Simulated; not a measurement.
# KBr with Cl replacing Br — gradients around a point defect

Defect: Cl replacing Br, neutral cell, 54 atoms; a supercell of KBr (rock salt type, Fm-3m) built from a COD entry, with the ions relaxed around the defect (PBE).

Space group Fm-3m (No. 225); a = 19.8000 Å.

```csv
site,Wyckoff,site symmetry,x,y,z
K1,32f,.3m,0.3333,0.8333,0.8333
K2,24e,4m.m,0.5000,0.0000,0.8371
K6,48h,m.m2,0.8334,0.1666,0.0000
K27,4a,m-3m,0.0000,0.5000,0.5000
Cl,4b,m-3m,0.5000,0.0000,0.0000
Br29,48i,m.m2,0.6664,0.1664,0.0000
Br32,32f,.3m,0.8333,0.1667,0.1667
Br42,24e,4m.m,0.0000,0.5000,0.3321
```

One atom of each set is listed; the run and its k-mesh use a cell of 54 atoms with edges of 14.00, 14.00, 14.00 Å.

Computed with an electronic-structure code: DFT, PBE, plane waves and PAW, scalar-relativistic, 420 eV cutoff, Γ-centred 2×2×2 k-points, Fermi–Dirac smearing 0.01 eV.

V_zz is the principal component of the electric field gradient with the largest magnitude, η = (V_xx − V_yy)/V_zz and C_Q = eQV_zz/h.

Moments used: Q(35Cl) = -81.12 mb; Q(39K) = 60.30 mb; Q(79Br) = 308.7 mb.

(1) List the sites by distance from the defect with their parameters.

Results:

(1) The run is not spin-polarised.

| site | atoms alike | distance (Å) | to the next image (Å) | V_zz (10²¹ V/m²) | η | C_Q (MHz) |
| --- | --- | --- | --- | --- | --- | --- |
| Cl | 1 | 0.00 | 14.00 | 0.00 | – | 0 |
| K2 | 6 | 3.23 | 11.94 | 0.16 | 0.00 | 0.233 |
| Br29 | 12 | 4.66 | 9.34 | 0.42 | 0.84 | 3.10 |
| K1 | 8 | 5.72 | 9.90 | -0.005 | 0.00 | -0.008 |
| Br42 | 6 | 6.58 | 10.44 | 0.20 | 0.00 | 1.49 |
| K6 | 12 | 7.38 | 7.38 | 0.051 | 0.95 | 0.074 |
| Br32 | 8 | 8.08 | 8.08 | -0.008 | 0.00 | -0.061 |
| K27 | 1 | 9.90 | 9.90 | 0.00 | – | 0 |

In the pure host every site is cubic and has no gradient, so all of these come from the defect and its images; values under about 0.05 can also be noise of the relaxation.

The impurity has 6 K at 3.23 Å.

The defect repeats with the cell of 54 atoms, so it feels its images. K6, Br32 and K27 lie about as near to a second image as to the first, so V_zz and η there (zeros too) aren't those beside a lone defect. The relaxation keeps the site symmetry m-3m of the start, so the impurity can't leave its site; a start off the site could end lower. Where η is near 1 the sign of V_zz means little.

The run behind this (54 atoms in its input) took 1.8 min on 4 threads of Arm Neoverse V1. Command: `dft run input.yaml --threads 4 --pin off --max-ram 8192MiB --backend cpu --events-out ev --progress --plain --runs-dir out`. The machine was shared, so the time is rough. The program was a development build.
